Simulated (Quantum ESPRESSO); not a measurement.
Crystal: TiPbO3.

```
CELL_PARAMETERS angstrom
3.87955 0.00000 0.00000
0.00000 3.87955 0.00000
0.00000 0.00000 4.28589
ATOMIC_POSITIONS crystal
Pb 0.00000 0.00000 0.12359
Ti 0.50000 0.50000 0.58251
O 0.50000 0.50000 0.99578
O 0.50000 0.00000 0.49416
O 0.00000 0.50000 0.49416
```

The cell is a database's computed one.

| Property | Result |
| --- | --- |
| Program | Quantum ESPRESSO 7.5 |
| Task | phonons |
| Functional | PBEsol |
| Potentials or basis | PseudoDojo 0.4.1 SR PBEsol standard |
| Cutoff | 1143 eV |
| Density cutoff | 4572 eV |
| k mesh | 4 × 4 × 4, shifted |
| Occupations | fermi-dirac, width 0.05 eV |
| Spin | no spin polarisation |
| Mixing beta | 0.5 |
| Most SCF iterations | 120 |
| SCF threshold | 1e-09 Ry |

The cell and the atoms were relaxed first, to 12.53 Å³/atom (a = 3.874 Å, b = 3.874 Å, c = 4.177 Å, α = 90.00°, β = 90.00°, γ = 90.00°), and the response was taken there.

The first run showed a gap, so the response started from a second, tighter run with fixed occupations.

What is the highest optical frequency at the zone centre, leaving out the macroscopic field of polar modes?

648 cm⁻¹, a mode of symmetry A1 (IR and Raman).

Optical modes at Γ, degenerate ones joined, polar ones without the macroscopic field:
| cm⁻¹ | components | symmetry | active in | IR intensity, summed ((D/Å)²/amu) |
| --- | --- | --- | --- | --- |
| 91 | 2 | E | IR and Raman | 27.23 |
| 147 | 1 | A1 | IR and Raman | 7.39 |
| 198 | 2 | E | IR and Raman | 91.66 |
| 273 | 1 | B1 | Raman | 0.00 |
| 274 | 2 | E | IR and Raman | 1.30 |
| 352 | 1 | A1 | IR and Raman | 20.13 |
| 494 | 2 | E | IR and Raman | 29.21 |
| 648 | 1 | A1 | IR and Raman | 26.95 |

Run time: the PBEsol phonon run behind this took 24 min on one thread of Arm Neoverse V1. The host was shared with other jobs.
